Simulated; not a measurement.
Random displacements in Ti2AlC

Method: DFT PBEsol, scalar-relativistic, plane waves, PAW. Cutoff 420 eV, Γ-centred 18×18×4 k-points, Gaussian smearing of 0.15 eV. No spin polarisation. Energies are free energies at this smearing, counted from the undisturbed cell; pressure is positive in compression.

Zero of the scan (relaxed at this level; it needn't be the usual structure):

```xyz
8
Lattice="3.0379 0.0000 0.0000 -1.5190 2.6309 0.0000 0.0000 0.0000 13.6365" Properties=species:S:1:pos:R:3 pbc="T T T"
Ti    0.0000    1.7539    1.1356
Ti    1.5190    0.8770    7.9539
Ti    1.5190    0.8770   12.5009
Ti    0.0000    1.7539    5.6826
Al    0.0000    1.7539   10.2274
Al    1.5190    0.8770    3.4091
C     0.0000    0.0000    0.0000
C     0.0000    0.0000    6.8183
```

The atoms are displaced (Å, in the unstrained cell):

```
atom ux uy uz
 Ti1  -0.028   0.138   0.066
 Ti2   0.060  -0.019  -0.092
 Ti3  -0.055  -0.027  -0.005
 Ti4   0.061  -0.130  -0.026
 Al5  -0.126   0.008   0.001
 Al6   0.075   0.047  -0.072
  C7  -0.011  -0.012   0.088
  C8   0.025  -0.004   0.040
```

The cell is not strained.

(1) What are the energy change, the stress and the forces?

Answers

(1) ΔE = 60.2 meV/atom; stress (xx, yy, zz, yz, xz, xy; compression positive) (1.42, 1.01, 1.94, -3.41, -0.58, 0.38) GPa.
```tsv
atom	Fx (eV/Å)	Fy	Fz
Ti1	0.31	-1.60	-0.68
Ti2	-0.57	-0.04	1.87
Ti3	0.29	0.36	0.95
Ti4	-0.22	1.44	-0.42
Al5	0.26	-0.03	-0.19
Al6	-0.17	-0.02	0.94
C7	-0.49	1.07	-1.07
C8	0.60	-1.18	-1.40
```

Cost: 1 run of about 1.2 core-minutes, on AMD EPYC 9R45 (Zen 5) (shared hosts).